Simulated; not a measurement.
The system is SnSb (Stistaite).

```xyz
2
Lattice="2.1534 1.2433 3.5737 -2.1534 1.2433 3.5737 0.0000 -2.4865 3.5737" Properties=species:S:1:pos:R:3 pbc="T T T"
Sb    0.0000    0.0000    5.3606
Sn    0.0000    0.0000    0.0000
```

| Property | Result |
| --- | --- |
| Program | unnamed code |
| Task | relaxation of cell and atoms |
| Functional | PBE |
| Potentials or basis | all-electron LAPW, scalar-relativistic |
| Basis error allowed | 0.001 eV/atom |
| k mesh | 8 × 8 × 8 |
| Occupations | fermi-dirac, width 0.05 eV |
| Spin | no spin polarisation |

At the start: volume 28.70 Å³/atom.

Where does the relaxation end?

Over 5 steps the energy falls by 5.9 meV/atom and the volume is 29.66 Å³/atom (+3.3 %); space group Fm-3m (No. 225, to 0.05 Å).

The path:
```tsv
step	energy change (eV)	largest force (eV/Å)	volume (Å³)
1	0.0000	0.0000	57.41
2	-0.0090	0.0000	60.34
3	-0.0117	0.0000	59.38
4	-0.0117	0.0000	59.32
5	-0.0117	0.0000	59.32
```

Final structure:
```
CELL_PARAMETERS angstrom
2.18873 1.26367 3.57428
-2.18873 1.26367 3.57428
0.00000 -2.52733 3.57428
ATOMIC_POSITIONS crystal
Sb 0.50000 0.50000 0.50000
Sn 0.00000 0.00000 0.00000
```

Cost: the PBE cell relaxation behind this (2 atoms in its input) needed 20 s of wall time on one thread of AMD EPYC 9R45 (Zen 5), with a peak memory of 0.49 GiB. Command: `dft run input.yaml --threads 1 --pin off --max-ram 3072MiB --backend cpu --events-out ev --progress --plain --runs-dir out`. The host was shared with other jobs. The program was a development build.
